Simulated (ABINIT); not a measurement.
# Mo2C (P-3m1) in ABINIT: single point with PBEsol

Aim: the single point of Mo2C with PBEsol.

All numbers are computed with ABINIT 10.8.3 (patched build); they aren't measurements. Logs are shortened: lines on timing, memory, paths and dates and some standing lists are left out, and cuts for length are marked. The log counts tension as positive stress, the text compression.

### Step 1. The undisturbed crystal

Symmetry: P-3m1, No. 164, trigonal system. The conventional cell has a = 3.056 Å, b = 3.056 Å, c = 4.639 Å, α = 90.00°, β = 90.00°, γ = 120.00°. Mo (site symmetry 3m) is surrounded by 3 C at 2.11 Å. C (site symmetry -3m) is surrounded by 6 Mo at 2.11 Å.

The cell comes from a database or a generator and needn't be the stable form of this composition.

### Step 2. Single point, PBEsol (atoms moved at random, drawn with an rms of 0.05 Å)

File run.abi:

```
pp_dirpath "./"
pseudos "Mo.upf, C.upf"

acell 3*1.0
rprim
     5.7750969593     0.0000000000     0.0000000000
    -2.8875484796     5.0013806760     0.0000000000
     0.0000000000     0.0000000000     8.7663579505
ntypat 2
znucl 42 6
natom 3
typat 1 1 2
xcart
     2.8941089898     1.6289596889     6.6541741332
    -0.0201637510     3.3724359912     2.1570500373
     0.0205362448     0.0660382304     4.3874481916
chkprim 0
chksymtnons 0
tolsym 1.0e-6

ecut 41.0

kptopt 1
ngkpt 10 10 6
nshiftk 1
shiftk 0.0 0.0 0.0

ixc -116133

nband 20
occopt 3
tsmear 0.05 eV

nstep 100
tolvrs 1.0e-10

iomode 3
prtwf 0
prtden 0
prteig 0
prtebands 0
```

Potentials or basis: PseudoDojo NC SR PBEsol v0.4.1 standard.

Started as:

```sh
> abinit run.abi > log 2>&1
```

run.abo:

```text
.Version 10.8.3 of ABINIT
 Symmetries : space group P1 (#  1); Bravais aP (primitive triclinic)
================================================================================
 Values of the parameters that define the memory need of the present run
     intxc =       0    ionmov =       0      iscf =       7    lmnmax =       6
     lnmax =       6     mgfft =      54  mpssoang =       3    mqgrid =    3001
     natom =       3  nloc_mem =       1    nspden =       1   nspinor =       1
    nsppol =       1      nsym =       1    n1xccc =    2501    ntypat =       2
    occopt =       3   xclevel =       2
       mpw =        3204          nfft =       69984          nkpt =         304
================================================================================
================================================================================

--------------------------------------------------------------------------------
------------- Echo of variables that govern the present computation ------------
--------------------------------------------------------------------------------
 -outvars: echo values of preprocessed input variables --------
            acell      1.0000000000E+00  1.0000000000E+00  1.0000000000E+00 Bohr
              amu      9.59400000E+01  1.20110000E+01
          chkprim           0
      chksymtnons           0
             ecut      4.10000000E+01 Hartree
                       outvar_i_n : Printing only first  50 k-points.
              ixc     -116133
                       outvar_i_n : Printing only first  50 k-points.
         kptrlatt       10    0    0      0   10    0      0    0    6
          kptrlen      5.25981477E+01
            natom           3
            nband          20
            ngfft          36      36      54
             nkpt         304
            nstep         100
             nsym           1
           ntypat           2
                       prtocc : prtvol=0, do not print more k-points.
           occopt           3
           prtden           0
        prtebands           0
           prteig           0
            prtwf           0
            rprim      5.7750969593E+00  0.0000000000E+00  0.0000000000E+00
                      -2.8875484796E+00  5.0013806760E+00  0.0000000000E+00
                       0.0000000000E+00  0.0000000000E+00  8.7663579505E+00
          spgroup           1
           tolsym      1.00000000E-06
           tolvrs      1.00000000E-10
           tsmear      1.83746611E-03 Hartree
            typat      1  1  2
                       outvars : Printing only first  50 k-points.
           xangst      1.5314965222E+00  8.6200834426E-01  3.5212373063E+00
                      -1.0670197508E-02  1.7846162706E+00  1.1414617217E+00
                       1.0867312738E-02  3.4945926552E-02  2.3217375954E+00
            xcart      2.8941089898E+00  1.6289596889E+00  6.6541741332E+00
[... 117 lines left out ...]
       0.333658999999      0.674300999999      0.246060000000
       0.010157999998      0.013203999991      0.500487000003
 rms dE/dt=  7.4330E-02; max dE/dt=  1.6115E-01; dE/dt below (all hartree)
    1      -0.003390252633     -0.040231425220      0.161154581795
    2      -0.019595154803      0.007842228215     -0.140226223558
    3       0.022985382186      0.032389207648     -0.020928323120

 cartesian coordinates (angstrom) at end:
    1      1.53149652223268     0.86200834426072     3.52123730628082
    2     -0.01067019750828     1.78461627056141     1.14146172174225
    3      0.01086731273831     0.03494592655233     2.32173759543720

 cartesian forces (hartree/bohr) at end:
    1      0.00058704541929     0.00838299533499    -0.01838329794417
    2      0.00339304197394     0.00039096174679     0.01599595134667
    3     -0.00398008739324    -0.00877395708178     0.00238734659751
 frms,max,avg= 9.2773545E-03 1.8383298E-02   1.457E-09  1.321E-10 -1.335E-09 h/b

 cartesian forces (eV/Angstrom) at end:
    1      0.03018708918309     0.43107095206182    -0.94530718796380
    2      0.17447723345241     0.02010406133780     0.82254489005409
    3     -0.20466432263550    -0.45117501339962     0.12276229790971
 frms,max,avg= 4.7706075E-01 9.4530719E-01   7.495E-08  6.794E-09 -6.866E-08 e/A
 length scales=  1.000000000000  1.000000000000  1.000000000000 bohr
              =  0.529177210544  0.529177210544  0.529177210544 angstroms
 Fermi (or HOMO) energy (hartree) =   0.58979   Average Vxc (hartree)=  -0.50024
 Eigenvalues (hartree) for nkpt= 304  k points:
 kpt#   1, nband= 20, wtk=  0.00167, kpt=  0.0000  0.0000  0.0000 (reduced coord)
  -1.66935   -1.66320   -0.73543   -0.70938   -0.70861   -0.70364   -0.70307   -0.69793
   0.11186    0.32733    0.41411    0.41503    0.49839    0.53950    0.54295    0.54616
   0.55273    0.55734    0.60000    0.61016
      occupation numbers for kpt#   1
   2.00000    2.00000    2.00000    2.00000    2.00000    2.00000    2.00000    2.00000
   2.00000    2.00000    2.00000    2.00000    2.00000    2.00000    2.00000    2.00000
   2.00000    2.00000    0.00768    0.00003
 prteigrs : prtvol=0 or 1, do not print more k-points.

--- !EnergyTerms
iteration_state     : {dtset: 1, }
comment             : Components of total free energy in Hartree
kinetic             :  4.83987769018935E+01
hartree             :  1.95090456499051E+01
xc                  : -2.26051731071124E+01
Ewald energy        : -1.24102771292720E+02
psp_core            :  4.58116610287011E+00
local_psp           : -8.93177466025654E+01
non_local_psp       :  1.69677543049968E+01
internal            : -1.46568948042733E+02
'-kT*entropy'       : -5.43641719741448E-04
total_energy        : -1.46569491684452E+02
total_energy_eV     : -3.98835905010274E+03
band_energy         : -8.59210468890332E+00
...

 Cartesian components of stress tensor (hartree/bohr^3)
  sigma(1 1)=  2.69521641E-04  sigma(3 2)= -3.81313709E-05
  sigma(2 2)=  2.93095905E-04  sigma(3 1)=  1.42157022E-05
  sigma(3 3)=  1.86705527E-04  sigma(2 1)=  5.56765699E-06

-Cartesian components of stress tensor (GPa)         [Pressure= -7.3486E+00 GPa]
- sigma(1 1)=  7.92960045E+00  sigma(3 2)= -1.12186366E+00
- sigma(2 2)=  8.62317924E+00  sigma(3 1)=  4.18240397E-01
- sigma(3 3)=  5.49306626E+00  sigma(2 1)=  1.63806124E-01

== END DATASET(S) ==============================================================
================================================================================

 -outvars: echo values of variables after computation  --------
            acell      1.0000000000E+00  1.0000000000E+00  1.0000000000E+00 Bohr
           etotal     -1.4656949168E+02
            fcart      5.8704541929E-04  8.3829953350E-03 -1.8383297944E-02
                       3.3930419739E-03  3.9096174679E-04  1.5995951347E-02
                      -3.9800873932E-03 -8.7739570818E-03  2.3873465975E-03
            rprim      5.7750969593E+00  0.0000000000E+00  0.0000000000E+00
                      -2.8875484796E+00  5.0013806760E+00  0.0000000000E+00
                       0.0000000000E+00  0.0000000000E+00  8.7663579505E+00
           strten      2.6952164117E-04  2.9309590491E-04  1.8670552716E-04
                      -3.8131370853E-05  1.4215702160E-05  5.5676569928E-06
           xangst      1.5314965222E+00  8.6200834426E-01  3.5212373063E+00
                      -1.0670197508E-02  1.7846162706E+00  1.1414617217E+00
                       1.0867312738E-02  3.4945926552E-02  2.3217375954E+00
             xred      6.6398699999E-01  3.2570199999E-01  7.5905800000E-01
                       3.3365900000E-01  6.7430100000E-01  2.4606000000E-01
                       1.0157999998E-02  1.3203999991E-02  5.0048700000E-01
 Calculation completed.
```

Run time: 14 min. Hardware: 1 thread of Arm Neoverse V1, shared host; peak memory 0.36 GiB.

Results:

| Property | Result |
| --- | --- |
| Free energy | -3988.3591 eV |
| Pressure | -7.3 GPa |
| Largest force | 1.039 eV/Å |
| Band gap on the k mesh | none (metal or under the smearing width) |
| Valence electrons inside the program's atomic spheres | Mo 10.51; C 4.13 |

Forces in eV/Å, atoms in the order of the input:
```
Mo   0.030  0.431 -0.945
Mo   0.174  0.020  0.823
C   -0.205 -0.451  0.123
```
